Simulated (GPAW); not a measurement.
Runs of GPAW 26.7.0 on HfC. Symmetry: Fm-3m, No. 225, cubic system. The conventional cell has a = 4.650 Å, b = 4.650 Å, c = 4.650 Å, α = 90.00°, β = 90.00°, γ = 90.00°. Hf (site symmetry m-3m) is surrounded by 6 C at 2.33 Å. C (site symmetry m-3m) has 6 Hf at 2.33 Å as nearest neighbours. 

```csv
task,level,potentials or basis,spin,cell,k mesh,band path,band points,spin axis theta (degrees),spin axis phi (degrees),soc after scf,pressure (GPa)
band structure,PBEsol,"PAW data sets generated in the run's folder for this functional, pw","SOC, no magnetisation",as given,7 × 7 × 7,"GXWKGLUWLK,UX",80,0,0,second variation,-5.3
band structure,RPBE,"the program's PAW data sets (release 1.2.1) made for this functional, pw",off,as given,10 × 10 × 10,"GXWKGLUWLK,UX",60,-,-,-,(a)
relaxation of cell and atoms,RPBE,"the program's PAW data sets (release 1.2.1) made for this functional, pw",off,relaxed,10 × 10 × 10,-,-,-,-,-,0.1
band structure,revPBE,"the program's PAW data sets (release 1.2.1) made for this functional, pw",off,as given,10 × 10 × 10,"GXWKGLUWLK,UX",80,-,-,-,4.5
```

Alike in all rows: cutoff (eV) 800; smearing fermi-dirac 0.05 eV.

Problem. Fill in the values left out.

Solution. (a) 5.7.

Caveats: spin-orbit coupling was added after a scalar SCF, so levels and gaps hold it while energy, forces, pressure and moments don't (some runs); the real-space grid changes only in steps as the cell moves (some runs).

Runs at the PBE level aren't shown here.

Wall times with 2 atoms in the input: PBEsol band structure, 43 s; RPBE band structure, 46 s; revPBE band structure, 53 s; RPBE cell relaxation, 71 s. They ran on one thread of Arm Neoverse V1. Each time covers all that its run computed. The hosts were shared with other jobs.
